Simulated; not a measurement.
# Relaxation of ZrB

Level of theory: DFT PBE, scalar-relativistic, plane waves, PAW. Settings: 420 eV cutoff, 12×12×10 k-mesh, Gaussian smearing of 0.10 eV, no spin polarisation.

What was changed: uniaxial strain along c, with a, b and atoms relaxed: +6.0 %.

Input:

```yaml
crystal:
  lattice:
    - [2.4152697688, 2.4152697688, 0.0]
    - [-2.4152697688, 2.4152697688, 0.0]
    - [0.0, 0.0, 5.1983471167]
  atoms:
    - { symbol: Zr, position: [0.0, 0.0, 0.0] }
    - { symbol: Zr, position: [0.5, 0.5, 0.5] }
    - { symbol: B, position: [0.5, 0.5, 0.0] }
    - { symbol: B, position: [0.0, 0.0, 0.5] }
basis:
  ecutwfc: 420
kpoints:
  mp_grid: { grid: [12, 12, 10] }
hamiltonian:
  xc: pbe
scf:
  occupations: { method: gaussian, width: 0.1 }
output:
  forces: true
  stress: true
  eigenvalues: true
relax:
  adjacent_minimum: "off"
  f_tol: 0.008
  max_steps: 40
  cell: { stress_tol: 0.05, fix: [c, angles] }
```

F is the free energy. Steps run on the plane waves of an earlier cell, but the last one, and at times one on the way, on a freshly chosen basis, so a repeated geometry can differ a little in energy. The held parts of the cell keep their stress, so P needn't end at zero.

Steps:

```
step F − F(1) (eV) largest force component (eV/Å) V (Å³/atom) P (GPa)
   1         0.0000                           0.000       15.162    -2.89
   2        -0.0022                           0.000       15.580    -7.09
   3        -0.0087                           0.000       15.396    -5.32
   4        -0.0088                           0.000       15.389    -5.26
   5        -0.0092                           0.000       15.389    -5.25
```

Relaxed structure:

```yaml
crystal:
  lattice:
    - [2.43327, 2.43327, 0.00000]
    - [-2.43327, 2.43327, 0.00000]
    - [0.00000, 0.00000, 5.19835]
  atoms:
    - { symbol: Zr, position: [0.00000, 0.00000, 0.00000] }
    - { symbol: Zr, position: [0.50000, 0.50000, 0.50000] }
    - { symbol: B, position: [0.50000, 0.50000, 0.00000] }
    - { symbol: B, position: [0.00000, 0.00000, 0.50000] }
```

The structure is tetragonal, space group I4/mmm (No. 139). The conventional cell has a = 3.441 Å, b = 3.441 Å, c = 5.198 Å, α = 90.00°, β = 90.00°, γ = 90.00°. Zr (site symmetry 4/mmm) is surrounded by 6 B at 2.43 to 2.60 Å. B (site symmetry 4/mmm) is surrounded by 6 Zr at 2.43 to 2.60 Å.

The run converged. The run took roughly 60 core-seconds.